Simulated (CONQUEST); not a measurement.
# LaN under changes of volume

One of the cells (18.666 Å³/atom); the others are scaled copies at fixed shape and fractional positions:

```xyz
4
Lattice="3.7561 0.0000 0.0000 0.0000 4.4585 0.0000 0.0000 0.0000 4.4585" Properties=species:S:1:pos:R:3 pbc="T T T"
La    2.7739    2.2292    0.0000
La    0.9822    0.0000    2.2292
N     0.0000    0.0000    0.0000
N     0.0000    2.2292    2.2292
```

The cell comes from a database or a generator and needn't be the stable form of this composition.

```yaml
Program: CONQUEST 1.3
Functional: PBEsol
Potentials_or_basis: PseudoDojo NC PBEsol, DZP, grid of 40 × 48 × 48 points
k_mesh: 7 × 6 × 6
Occupations: fermi-dirac, width 0.05 eV
Spin: no spin polarisation
```

| volume (Å³/atom) | energy over the lowest point (meV/atom) | pressure (GPa) | gap on the mesh (eV) | largest force (eV/Å) |
| --- | --- | --- | --- | --- |
| 17.546 | ? | ? | ? | ? |
| 17.919 | 2.27 | 2.3 | 1.55 | 0.527 |
| 18.293 | 0.00 | -0.3 | 1.56 | 0.267 |
| 18.666 | 3.09 | -2.4 | 1.57 | 0.016 |
| 19.039 | 11.16 | -4.5 | 1.57 | 0.195 |
| 19.413 | 23.72 | -6.3 | 1.53 | 0.405 |
| 19.786 | 40.24 | -7.7 | 1.45 | 0.594 |

Task: What does the run at 17.546 Å³/atom give?

Result: Energy over the lowest point 10.33 meV/atom; pressure 4.9 GPa; gap on the mesh 1.55 eV; largest force 0.806 eV/Å.

Worked out: A Birch-Murnaghan fit of order 3 (a polynomial in V^(-2/3)) to the other rows has its minimum at 18.26 Å³/atom with B0 = V·E''(V) = 115 GPa and B' = 3.9 at fixed shape and positions, which overstates the stiffness. It gives 10.57 meV/atom at 17.546 Å³/atom, against the run's 10.33, and -dE/dV = 4.9 GPa, against 4.9. A parabola through the other rows of the gap, of slope 3.36 eV per unit of ln V there, extrapolates to 1.48 eV, against the run's 1.55.

Energies are extrapolated to zero smearing.

Caveats: spin-orbit coupling is left out, which moves the levels of the heavy elements; an odd mesh through Γ misses points on the zone boundary, where band edges often lie; the basis of atomic orbitals isn't converged, which shifts pressures, moduli and gaps.

Run times: 7 timed runs behind this (PBEsol equation of state) needed 3.2 to 3.6 min of wall time each (median 3.2 min), on one thread of Intel Xeon Platinum 8488C (Sapphire Rapids). Launch command: `OMP_NUM_THREADS=1 Conquest`. The hosts were shared, so the times are rough.
